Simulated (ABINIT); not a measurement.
The system is InP.

```xyz
4
Lattice="4.1681 0.0000 0.0000 -2.0841 3.6097 0.0000 0.0000 0.0000 6.8400" Properties=species:S:1:pos:R:3 pbc="T T T"
In    0.0000    2.4065    0.0013
In    2.0841    1.2032    3.4213
P     0.0000    2.4065    2.5637
P     2.0841    1.2032    5.9837
```

Measurements of this composition are mostly on another form, of space group No. 216.

Base run:

- Program: ABINIT 10.8.3 (patched build)
- Functional: BP86
- Potentials or basis: JTH PAW PBE v2.0
- Cutoff: 599 eV
- k mesh: 7 × 7 × 4
- Occupations: fermi-dirac, width 0.05 eV
- Spin: no spin polarisation

Its results: band gap on the k mesh 0.55 eV, direct; pressure 2.1 GPa.

Question: The run is repeated on the same cell with these changes: functional from BP86 to RPBE. What comes out?

Answer: Band gap on the k mesh 0.77 eV, direct; pressure 3.4 GPa.

Caveats: the PAW data sets were made with another functional, which shifts forces and pressure a little; spin-orbit coupling is left out, which moves the levels of the heavy elements.

Wall time of the runs with 4 atoms in the input: BP86 band structure, 3.3 min; RPBE band structure, 3.5 min. They ran on one thread of Arm Neoverse V1. Launch command: `abinit run.abi > log 2>&1`. This isn't a like-for-like benchmark. The hosts were shared with other jobs.
